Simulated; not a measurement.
Runs of the program on SiC (Moissanite 3C). The structure is cubic, space group F-43m (No. 216). The conventional cell has a = 4.358 Å, b = 4.358 Å, c = 4.358 Å, α = 90.00°, β = 90.00°, γ = 90.00°. Si (site symmetry -43m) has 4 C at 1.89 Å as nearest neighbours. Around C (site symmetry -43m) lie 4 Si at 1.89 Å.

| task | level | cell | k mesh | cutoff (eV) | smearing | gap on the mesh (eV) | pressure (GPa) | relaxed volume (Å³/atom) |
| --- | --- | --- | --- | --- | --- | --- | --- | --- |
| relaxation of cell and atoms | BLYP | relaxed | 10 × 10 × 10 | - | fermi-dirac 0.05 eV | 1.73 | 0.0 | (b) |
| elastic constants | PBEsol | as given | 7 × 7 × 7 | 373 | fermi-dirac 0.05 eV | 1.48 | -0.2 | - |
| relaxation of cell and atoms | BLYP+D3(BJ) | relaxed | 10 × 10 × 10 | - | fermi-dirac 0.05 eV | 1.69 | 0.0 | 10.24 |
| single point | PBEsol | as given | 10 × 10 × 10 | 349 | gaussian 0.05 eV | (a) | -0.2 | - |
| band structure | r2SCAN | as given | 10 × 10 × 10 | 349 | fermi-dirac 0.05 eV | 1.72 | -0.2 | - |

Alike in all rows: potentials or basis all-electron LAPW, scalar-relativistic; no spin polarisation; basis error allowed 0.001 eV/atom.

Problem. Estimate the missing entries.

Solution. (a) 1.24; (b) 10.74.

Caveats: an odd mesh through Γ misses points on the zone boundary, where band edges often lie (some runs).

Runs at the PBE level aren't shown here.

Wall-clock times with 2 atoms in the input: PBEsol single point, 11 s; r2SCAN band structure, 19 s; BLYP cell relaxation, 31 s; BLYP+D3(BJ) cell relaxation, 38 s; PBEsol elastic-constant run, 58 s. They ran on one thread of Intel Xeon at 2.5 GHz (Skylake/Cascade Lake). Each time covers all that its run computed. The hosts were shared with other jobs. The program was a development build.
